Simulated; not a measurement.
**GaHCl2 — electric field gradients**

The cell is a Materials Project structure (computed, not necessarily an observed phase), taken as it stands.

Space group C2/c (No. 15); a = 6.3512, b = 12.0119, c = 10.0317 Å, β = 91.92°.

```
site  Wyckoff  site symmetry       x       y       z
  Ga       8f              1  0.1949  0.1321  0.5770
   H       8f              1  0.3656  0.0563  0.6353
 Cl9       8f              1  0.8572  0.1112  0.5847
Cl13       8f              1  0.2557  0.1825  0.3577
```

One atom of each set is listed; the run and its k-mesh use a cell of 16 atoms with edges of 6.79, 6.79, 10.03 Å.

All values are calculated (DFT, r2SCAN, plane waves and PAW, scalar-relativistic, 500 eV cutoff, Γ-centred 5×5×3 k-points, Fermi–Dirac smearing 0.02 eV), not measured.

C_Q = eQV_zz/h, which is 24.18 MHz for Q = 1 b and V_zz = 10²¹ V/m²; η = (V_xx − V_yy)/V_zz.

⁶⁹Ga: I = 3/2, Q = 171.0 mb; 2H: I = 1, Q = 2.858 mb; ³⁵Cl: I = 3/2, Q = -81.12 mb. Q values from Pyykkö, Mol. Phys. 116, 1328 (2018).

Problem. What field gradients does the calculation give at each kind of site?

Solution. 

```csv
site,atoms,first shell,"V_xx, V_yy, V_zz (10²¹ V/m²)",η,C_Q (MHz)
Ga,4,"1 H at 1.52 Å, 3 Cl at 2.16–2.34 Å","5.47, 13.84, -19.31",0.43,-79.8
H,4,1 Ga at 1.52 Å,"-0.61, -0.61, 1.22",0.01,0.084
Cl9,4,1 Ga at 2.16 Å,"-7.55, -10.21, 17.77",0.15,-34.8
Cl13,4,"2 Ga at 2.33–2.34 Å, angle 90°","4.30, 9.56, -13.85",0.38,27.2
```

At H and Cl9 V_zz points along its bond to Ga (within 1°) in each case. At Ga V_zz points along its shortest bond, to H (within 11°). At Cl13 V_zz stands upright on the plane of its two bonds (within 1°).

Time and hardware: the run behind this (16 atoms in its input) needed 2.1 min of wall time on one thread of Arm Neoverse V1. Command: `dft run input.yaml --threads 1 --pin off --max-ram 2560MiB --backend cpu --events-out ev --progress --plain --runs-dir out`. The host was shared, and the program was a development build.
